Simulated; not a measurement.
## An input for MgO

We look at MgO: an experimental structure (space group Fm-3m), with 2 atoms per cell. Source: COD entry 9006474, which need not be the ambient phase.

Theory: DFT, PBE, PAW, plane waves, scalar-relativistic in a development build ahead of 0.2.0.

```yaml
crystal:
  lattice:
    - [0.0, 2.1782, 2.1782]
    - [2.1782, 0.0, 2.1782]
    - [2.1782, 2.1782, 0.0]
  atoms:
    - { symbol: Mg, position: [0.0, 0.0, 0.0] }
    - { symbol: O, position: [0.5, 0.5, 0.5] }
hamiltonian:
  xc: pbe
  pseudopotentials: { kind: paw }
basis:
  ecutwfc: 420
kpoints:
  mp_grid: { grid: [8, 8, 8] }
scf:
  occupations: { method: fermi_dirac, width: 0.1 }
  lower_state_search: "off"
  algorithm: density_mixing
  max_iter: 100
  mixing: { algorithm: anderson, ndim: 8, beta: 1.5 }
output:
  forces: true
  stress: true
```

Gaps of semilocal functionals run low against measured ones.

The run was started with:
```sh
dft run input.yaml --threads 2 --pin off --max-ram 5120MiB --backend cpu --events-out ev --progress --plain --runs-dir out
```

Machine: 2 threads of Arm Neoverse N1 (shared host).

Problem. Does the program run this input?

Solution. No, it refuses it: invalid value for `scf.mixing.beta`: must be finite and in (0, 1]; got 1.5

Problem. What has to change?

Solution. The setting at fault is “Anderson, β 1.5, history 8”: with the default settings (MSR1 mixing, preconditioner none) the same cell converges in 6 iterations, with a gap of 3.82 eV on the k-mesh. Changes that cure it: β lowered to 0.375 (5 iterations).
